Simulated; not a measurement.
Crystal: BaHCl.

```
CELL_PARAMETERS angstrom
4.40800 0.00000 0.00000
0.00000 4.40800 0.00000
0.00000 0.00000 7.20200
ATOMIC_POSITIONS crystal
Ba 0.50000 0.00000 0.78500
Ba 0.00000 0.50000 0.21500
Cl 0.50000 0.00000 0.35000
Cl 0.00000 0.50000 0.65000
H 0.50000 0.50000 0.00000
H 0.00000 0.00000 0.00000
```

- Program: an electronic-structure code
- Task: relaxation of cell and atoms
- Functional: PBE
- Potentials or basis: built-in PAW
- Cutoff: 420 eV (not typed: the program's choice for these potentials)
- k mesh: 6 × 6 × 4
- Occupations: fermi-dirac, width 0.05 eV
- Spin: no spin polarisation

At the start: volume 23.32 Å³/atom.

**Question.** How do energy, volume and symmetry change on relaxing?

**Answer.** It ends after 5 steps and the volume is 23.62 Å³/atom (+1.3 %); space group P4/nmm (No. 129, to 0.05 Å).

The path:
```
step  energy change (eV)  largest force (eV/Å)  volume (Å³)
   1              0.0000                0.3754       139.94
   2             -0.0272                0.0259       141.42
   3             -0.0278                0.0062       141.70
   4             -0.0281                0.0007       141.73
   5             -0.0284                0.0006       141.73
```

Final structure:
```
Ba Cl H
1.0
     4.41645    0.00000    0.00000
     0.00000    4.41645    0.00000
     0.00000    0.00000    7.26647
Ba Cl H
2 2 2
Direct
  0.50000 0.00000 0.79343
  0.00000 0.50000 0.20657
  0.50000 0.00000 0.34520
  0.00000 0.50000 0.65480
  0.50000 0.50000 0.00000
  0.00000 0.00000 0.00000
```

Caveat: the plane-wave basis is chosen anew once the cell has moved, so the energies of steps on either side of that aren't comparable.

Timing: the PBE cell relaxation behind this (6 atoms in its input) took 29 s of wall time on 2 threads of Arm Neoverse V1, with a peak memory of 0.44 GiB. Launch command: `dft run input.yaml --threads 2 --pin off --max-ram 5632MiB --backend cpu --events-out ev --progress --plain --runs-dir out`. The host was shared with other jobs. The program was a development build.
